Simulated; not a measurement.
**Strain response of TaRu**

Computed with DFT PBEsol, scalar-relativistic, plane waves, PAW. Run with 420 eV cutoff, 18×18×16 k-mesh, Gaussian smearing of 0.10 eV, no spin polarisation.

The relaxed crystal:

```
CELL_PARAMETERS angstrom
3.02346 0.00000 0.00000
0.00000 3.02346 0.00000
0.00000 0.00000 3.38723
ATOMIC_POSITIONS crystal
Ta 0.50000 0.50000 0.50000
Ru 0.00000 0.00000 0.00000
```

Deformation: all cell vectors scaled alike, the atoms relaxed, all within the symmetry that the strain leaves. Energies are extrapolated to zero smearing. On this cell's mesh the reference holds a stress of up to 0.32 GPa.

Spin–orbit coupling is left out, which can shift energies with elements as heavy as these.

Q: Give the structure at -3.0 %.

A:
```
CELL_PARAMETERS angstrom
2.93275 0.00000 0.00000
0.00000 2.93275 0.00000
0.00000 0.00000 3.28561
ATOMIC_POSITIONS crystal
Ta 0.50000 0.50000 0.50000
Ru 0.00000 0.00000 0.00000
```
Space group P4/mmm (123), 118.8 meV/atom over the relaxed crystal.

Time and hardware: 7 of the runs behind this (PBEsol single point; inputs of 2 atoms) took 21 to 32 s of wall time each (median 30 s), on one thread of Arm Neoverse N1. The hosts were shared, and the program was a development build.
